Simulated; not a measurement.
## CaHI: relaxation

The input file (plane waves):

```yaml
crystal:
  lattice:
    - [4.112176, 0.0, 0.0]
    - [0.0, 4.112176, 0.0]
    - [0.0, 0.0, 9.031433]
  atoms:
    - { symbol: Ca, position: [0.0, 0.5, 0.16] }
    - { symbol: Ca, position: [0.5, 0.0, 0.84] }
    - { symbol: H, position: [0.0, 0.0, 0.0] }
    - { symbol: H, position: [0.5, 0.5, 0.0] }
    - { symbol: I, position: [0.0, 0.5, 0.675] }
    - { symbol: I, position: [0.5, 0.0, 0.325] }
  symmetry: { tolerance: 0.0003 }
kpoints:
  mp_grid: { grid: [6, 6, 3], shift: [0, 0, 0] }
magnetization:
  spin_polarized: false
scf:
  occupations: { method: fermi_dirac }
  lower_state_search: "off"
hamiltonian:
  pseudopotentials: { kind: paw }
  xc: pbe
basis:
  ecutwfc: 420
  fft_grid_basis: typed
relax:
  max_steps: 60
  cell: { p_target: 0.0 }
output:
  forces: true
  stress: true
  eigenvalues: true
  bader: true
  populations: true
  elf: true
  write_potential: true
  volumetric_format: npy
  dos:
    e_range: [-12, 8]
    de: 0.05
    projected: { site_lists: { Ca: [Ca], H: [H], I: [I] } }
checkpoint:
  read: saved_state
```

Run with:

```bash
dft run input.yaml --threads 2 --pin off --max-ram 2560MiB --backend cpu --events-out ev --progress --plain --runs-dir out
```

Origin of the cell: a database entry, scaled a little.

The smearing width isn't typed, so it takes its default of 0.1 eV.

The saved state is a converged single point of the same cell.

Excerpt of the output:

```
Pseudopotentials: kind: paw
Pseudopotential: Ca, paw, valence charge 10, recommended cutoff 420 eV (normal), Ca.paw
Pseudopotential: H, paw, valence charge 1, recommended cutoff 420 eV (normal), H.paw
Pseudopotential: I, paw, valence charge 17, recommended cutoff 420 eV (normal), I.paw
Functional definition: PBE
  exchange = pbe_x(kappa = kappa, mu = beta*pi^2/3)
  correlation = pbe_c(beta = beta)
Crystal: 6 atoms, lattice volume = 152.721 Å³
Basis set: ecut = 420 eV, 2991 PW (Γ), exchange–correlation on 60×60×128 points (8 copies of the dense FFT grid, shifted against one another)
Bands: 34, of which v1, the nominal top of the filled ones, is band 28 counted from 1 (27 counted from 0)
Symmetry: 16 space group operations
[… 9 lines left out …]
Initial density: read from a saved state, or passed on in memory by an earlier SCF of this step, an earlier step, the calling program or the single point that the run made first
Functional: x = pbe(κ = 0.804, μ = 0.219515), c = pbe(β = 0.066725)
SCF iter   1: F=—  HF=-18697.734270 eV  Δρ=2.57e-4  dr2=5.85e-5
SCF iter   2: F=—  HF=-18697.734554 eV  Δρ=1.43e-4  dr2=2.30e-5
SCF iter   3: F=—  HF=-18697.734674 eV  Δρ=1.99e-5  dr2=6.90e-7
SCF iter   4: F=-18697.734675 eV  HF=-18697.734675 eV  Δρ=7.46e-6  dr2=7.94e-8
relax step   1: F+E_penalty+E_count = -18697.734675 eV  Δ(F+E_penalty+E_count) = +0.000e0 eV  max|allowed force component| = 8.912e-1 eV/Å  Δτ_max = 0.0000 Å  P = -1.894 GPa  Ω = 152.721 Å³ […]
relax step   2: F+E_penalty+E_count = -18697.972650 eV  Δ(F+E_penalty+E_count) = -2.380e-1 eV  max|allowed force component| = 2.509e-1 eV/Å  Δτ_max = 0.1949 Å  P = -0.711 GPa  Ω = 147.194 Å³ […]
relax step   3: F+E_penalty+E_count = -18698.012071 eV  Δ(F+E_penalty+E_count) = -3.942e-2 eV  max|allowed force component| = 5.277e-2 eV/Å  Δτ_max = 0.1930 Å  P = -0.009 GPa  Ω = 151.318 Å³ […]
relax step   4: F+E_penalty+E_count = -18698.017344 eV  Δ(F+E_penalty+E_count) = -5.273e-3 eV  max|allowed force component| = 1.986e-2 eV/Å  Δτ_max = 0.0058 Å  P = +0.078 GPa  Ω = 151.504 Å³ […]
relax step   5: F+E_penalty+E_count = -18698.021580 eV  Δ(F+E_penalty+E_count) = -4.236e-3 eV  max|allowed force component| = 2.203e-2 eV/Å  Δτ_max = 0.0260 Å  P = +0.133 GPa  Ω = 153.330 Å³ […]
relax step   6: F+E_penalty+E_count = -18698.022414 eV  Δ(F+E_penalty+E_count) = -8.342e-4 eV  max|allowed force component| = 6.755e-3 eV/Å  Δτ_max = 0.0216 Å  P = +0.060 GPa  Ω = 154.911 Å³ […]
relax step   7: F+E_penalty+E_count = -18698.022663 eV  Δ(F+E_penalty+E_count) = -2.491e-4 eV  max|allowed force component| = 9.577e-4 eV/Å  Δτ_max = 0.0383 Å  P = +0.003 GPa  Ω = 157.362 Å³ […]
relax step   8: F+E_penalty+E_count = -18698.022591 eV  Δ(F+E_penalty+E_count) = +7.254e-5 eV  max|allowed force component| = 1.144e-3 eV/Å  Δτ_max = 0.0085 Å  P = +0.003 GPa  Ω = 157.862 Å³ […]
relax step   9: F+E_penalty+E_count = -18698.024585 eV  Δ(F+E_penalty+E_count) = -1.994e-3 eV  max|allowed force component| = 9.780e-4 eV/Å  Δτ_max = 0.0000 Å  P = +0.013 GPa  Ω = 157.862 Å³  stress off target by 3.26e-2 GPa […]
SCF 9 converged in 8 iterations: F = -18698.024585 eV  dr2 = 4.88e-12
basis re-selected at this cell: Δ(F+E_penalty+E_count) = -1.994e-3 eV, ΔP = +0.010 GPa vs the last step (what re-selecting the basis moved, of the pressure what is left beyond the Pulay corre […]
SCF converged after 8 iterations
Free energy (F): -18698.024585 eV
Harris-Foulkes:  -18698.024585 eV  (|F-HF|=3.64e-12)
Internal energy: -18698.024585 eV  (E = F + TS)
E sigma→0 (E₀):  -18698.024585 eV
Fermi energy:    6.011628 eV
--- Per-component energies (eV) ---
  E_band       = -1105.786122
  E_kinetic    = 960.735184
  E_local      = -6089.376473  (includes V_loc(G=0)·N_el)
  E_nonlocal   = -51.306853
  E_hartree    = 2831.870945
  E_xc         = -549.885788
  E_vxc        = -624.515801  (∫ρ·V_xc dr)
  E_paw        = -11351.060404  (= ΣΔE_a)
  E_vpaw       = -965.061677  (= ΣTr[D̂ρ^β])
  E_aug_tail   = -0.002345  (compensation charges beyond the density's cutoff)
  E_ewald      = -4448.998851
  E_smearing   = -0.000000  (= −TS)
  Σ components = -18698.024585   (vs F -18698.024585, Δ=0.00e0)
--- Forces (eV/Å), atoms counted from 1 ---
  atom   1  Ca    -0.000000     0.000000     0.000978
  atom   2  Ca     0.000000     0.000000    -0.000978
  atom   3  H      0.000000     0.000000     0.000000
  atom   4  H     -0.000000     0.000000    -0.000000
  atom   5  I      0.000000     0.000000     0.000630
  atom   6  I     -0.000000     0.000000    -0.000630
  max |Σ_I F_I| component: 0.00e0 eV/Å
--- Stress (GPa, compression-positive) ---
        0.002984       0.000000       0.000000
        0.000000       0.002984      -0.000000
        0.000000      -0.000000       0.032619
  P = ⅓ Tr σ = 0.0129 GPa (0.129 kbar)
--- Relaxed structure (8 steps of the walk, 8 accepted, 1 SCFs on fresh bases) ---
  F+E_penalty+E_count = -18698.024585 eV   max|allowed force component| = 9.780e-4 eV/Å   (the final SCF, on the basis selected at the relaxed cell)
  cell:  # Å, volume = 157.8622 Å³
    - [4.023192, 0.0, 0.0]
    - [0.0, 4.023192, 0.0]
    - [0.0, 0.0, 9.752963]
  atoms:
    - { symbol: Ca, position: [0.0, 0.500000, 0.124514] }
    - { symbol: Ca, position: [0.500000, 0.0, 0.875486] }
    - { symbol: H, position: [0.0, 0.0, -1.024e-18] }
    - { symbol: H, position: [0.500000, 0.500000, -1.024e-18] }
    - { symbol: I, position: [0.0, 0.500000, 0.711196] }
    - { symbol: I, position: [0.500000, 0.0, 0.288804] }
--- Löwdin populations: 6 sites ---
  site symbol       q [e]
     0     Ca      8.4322
     1     Ca      8.4322
     2      H      1.6744
     3      H      1.6744
     4      I     17.6112
     5      I     17.6112
  spilling = 0.010078 (of n_electrons = 56.000000)
--- Bader charges: 6 sites ---
  site symbol  charge [e]  shift [e]
     0     Ca      1.4629     0.0001
     1     Ca      1.4629     0.0001
     2      H     -0.7277     0.0001
     3      H     -0.7277     0.0001
     4      I     -0.7352     0.0000
     5      I     -0.7352     0.0000
  estimated error of the sums over rays = 1.4e-4 e
```

The starting structure.

Space group P4/nmm (No. 129); the run's cell has a = 4.112 Å, b = 4.112 Å, c = 9.031 Å, α = 90.00°, β = 90.00°, γ = 90.00°. Shortest distances: Ca–H 2.51 Å, H–H 2.91 Å, Ca–I 3.27 Å, H–I 3.58 Å.

After:

Space group P4/nmm (No. 129); the run's cell has a = 4.023 Å, b = 4.023 Å, c = 9.753 Å, α = 90.00°, β = 90.00°, γ = 90.00°. Shortest distances: Ca–H 2.35 Å, H–H 2.84 Å, Ca–I 3.27 Å, H–I 3.46 Å.

- Free energy lowered by: 48.3 meV/atom
- Volume change: 3.37 %
- Final pressure: 0.01 GPa
- Relaxation steps listed: 9
- Formation energy (elements under the same functional, gases as molecules, uncorrected): -1.124 eV/atom

Caveats: no spin-orbit coupling, though heavy elements are present; the relaxation held the start's symmetry, so the end may be a saddle point.

Time: 57 s of wall time on 2 CPU thread(s) of a shared host, from a saved density.
